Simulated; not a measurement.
**SrHg under pressure**

All numbers below come from DFT PBE, scalar-relativistic, plane waves, PAW. (420 eV cutoff, 10×10×10 k-mesh, Gaussian smearing of 0.10 eV, no spin polarisation)

Reference structure (relaxed):

```yaml
crystal:
  lattice:
    - [4.01614, 0.00000, 0.00000]
    - [0.00000, 4.01614, 0.00000]
    - [0.00000, 0.00000, 4.01614]
  atoms:
    - { symbol: Sr, position: [0.50000, 0.50000, 0.50000] }
    - { symbol: Hg, position: [0.00000, 0.00000, 0.00000] }
```

Cell and atoms are relaxed at each pressure within the symmetry of the start, at zero temperature, so transitions that lower the symmetry aren't seen. The k-mesh given is that at zero pressure and may differ at others. a, b and c are the lengths of the cell vectors above.

Spin–orbit coupling is left out, which can shift energies with elements as heavy as these.

```
P (GPa) V (Å³/atom) V/V0  a (Å) b (Å) c (Å)
     -3        37.70  1.164  4.225  4.225  4.225
      0        32.39  1.000  4.016  4.016  4.016
      3        29.66  0.916  3.900  3.900  3.900
      8        26.82  0.828  3.771  3.771  3.771
     15        24.44  0.755  3.656  3.656  3.656
     30        21.47  0.663  3.502  3.502  3.502
     60        18.36  0.567  3.324  3.324  3.324
```

Task: What bulk modulus and pressure derivative fit these points?

Result: A third-order Birch–Murnaghan fit gives B0 = 28 GPa and B0' = 4.7.

Timing: 7 of the runs behind this (inputs of 2 atoms) needed 18 to 24 s of wall time each (median 22 s), on one thread (processor not recorded). For example: PBE cell relaxation, 19 s. The program was a development build.
